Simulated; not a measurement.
## Sr3SnO: equation of state with LDA

Crystal: Sr3SnO.

```
Sn Sr O
1.0
     5.12000    0.00000    0.00000
     0.00000    5.12000    0.00000
     0.00000    0.00000    5.12000
Sn Sr O
1 3 1
Direct
  0.00000 0.00000 0.00000
  0.50000 0.50000 0.00000
  0.50000 0.00000 0.50000
  0.00000 0.50000 0.50000
  0.50000 0.50000 0.50000
```

```yaml
Program: an electronic-structure code
Task: equation of state
Functional: LDA
Potentials_or_basis: built-in PAW
Cutoff: 420 eV
Density_cutoff: 1680 eV
k_mesh: 5 × 5 × 5
Occupations: fermi-dirac, width 0.05 eV
Spin: no spin polarisation
```

| Quantity | Value |
| --- | --- |
| Equilibrium volume | 25.35 Å³/atom |
| Bulk modulus | 54 GPa |
| Pressure derivative of the bulk modulus | 4.3 (rough: it moves with the points fitted) |

Energy against volume, from the lowest point:
```tsv
volume (Å³/atom)	energy (meV/atom)
25.233	0.00
25.770	1.08
26.307	5.62
26.844	13.35
27.380	23.88
27.917	36.97
28.454	52.25
```

All runs of the series together: 9.2 s on 2 threads of AMD EPYC 7B13 (Zen 3), with other jobs on the host.

LDA usually gives volumes a few per cent too small. Zero-point motion and thermal expansion aren't in these numbers.
